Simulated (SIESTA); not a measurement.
# NaTiO2 under changes of volume

One of the cells (10.613 Å³/atom); the others are scaled copies at fixed shape and fractional positions:

```
Ti Na O
1.0
     1.50659    0.86983    5.39905
    -1.50659    0.86983    5.39905
     0.00000   -1.73966    5.39905
Ti Na O
1 1 2
Cartesian
  0.0000 0.0000 8.0986
  0.0000 0.0000 0.0000
  0.0000 0.0000 3.8257
  0.0000 0.0000 12.3714
```

The cell comes from a database or a generator and needn't be the stable form of this composition.

| Quantity | Value |
| --- | --- |
| Program | SIESTA 5.4.2 |
| Functional | LDA |
| Potentials or basis | PseudoDojo 0.4 standard (LDA files) |
| Basis | DZP (energy shift 0.003 Ry; two zetas on semicore shells) |
| Grid cutoff | 800 Ry |
| Energy shift | 0.003 Ry |
| k mesh | 10 × 10 × 10 |
| Occupations | fermi-dirac, width 0.05 eV |
| Spin | no spin polarisation |

```tsv
volume (Å³/atom)	energy over the lowest point (meV/atom)	pressure (GPa)	largest force (eV/Å)
9.976	1.13	3.0	0.662
10.188	0.00	-1.1	0.432
10.401	?	?	?
10.613	12.45	-8.0	0.020
10.825	25.00	-10.8	0.163
11.038	41.19	-13.4	0.331
```

Q: What does the run at 10.401 Å³/atom give?

A: Energy over the lowest point 3.95 meV/atom; pressure -4.7 GPa; largest force 0.218 eV/Å.

Worked out: A Birch-Murnaghan fit of order 3 (a polynomial in V^(-2/3)) to the other rows has its minimum at 10.13 Å³/atom with B0 = V·E''(V) = 189 GPa and B' = 4.5 at fixed shape and positions, which overstates the stiffness. It gives 3.97 meV/atom at 10.401 Å³/atom, against the run's 3.95, and -dE/dV = -4.8 GPa, against -4.7.

Energies are extrapolated to zero smearing.

Caveats: the basis of atomic orbitals isn't converged, which shifts pressures, moduli and gaps; an odd number of electrons without spin polarisation forces a metal; a magnetic or distorted state may lie lower.

Run times: 6 timed runs behind this (LDA single point; inputs of 4 atoms) took 5.2 to 6.4 min of wall time each (median 5.9 min), on one thread of AMD EPYC 9R45 (Zen 5). Launch command of the longest: `siesta < NaTiO2.fdf > NaTiO2.out 2>&1`. The hosts were shared, so the times are rough.
